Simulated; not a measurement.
# What a change of settings does: CsBr

First run: DFT, PBE, all-electron LAPW, scalar-relativistic.

Command: `dft run input.yaml --threads 1 --pin off --max-ram 2048MiB --backend cpu --events-out ev --progress --plain --runs-dir out` It took 8.4 s on 1 thread of Arm Neoverse V1, with other jobs on the host, peak memory 0.26 GiB.

```yaml
crystal:
  lattice:
    - [0.0, 3.3262710987, 3.3262710987]
    - [3.3262710987, 0.0, 3.3262710987]
    - [3.3262710987, 3.3262710987, 0.0]
  atoms:
    - { symbol: Cs, position: [0.0, 0.0, 0.0] }
    - { symbol: Br, position: [0.5, 0.5, 0.5] }
kpoints:
  mp_grid: { grid: [7, 7, 7] }
  band_path:
    path:
      - [0.0, 0.0, 0.0]
      - [0.5, 0.0, 0.5]
      - [0.625, 0.25, 0.625]
      - [0.375, 0.375, 0.75]
      - [0.0, 0.0, 0.0]
      - [0.5, 0.5, 0.5]
      - [0.5, 0.25, 0.75]
      - [0.5, 0.0, 0.5]
    npoints: 6
scf:
  occupations: { method: fermi_dirac, width: 0.03 }
hamiltonian:
  xc: pbe
  pseudopotentials: { kind: all_electron, lapw: { basis_error: 0.001 } }
output:
  forces: true
  stress: true
  eigenvalues: true
  populations: true
```

The base volume is that of a database entry, so it needn't be at zero pressure; the structure needn't be the stable phase, at rest or compressed.

This run: volume at 0.75 of the series' base cell.

It converges in 7 SCF iterations at a pressure of 7.36 GPa.

The input is then changed:

```diff
+  symmetry: { detect: false }
 kpoints:
   occupations: { method: fermi_dirac, width: 0.03 }
+  lower_state_search: "off"
+  algorithm: direct_min
 hamiltonian:
```

Task: Predict the outcome of the changed run.

Result: It converges in 5 SCF iterations at a pressure of 7.36 GPa.
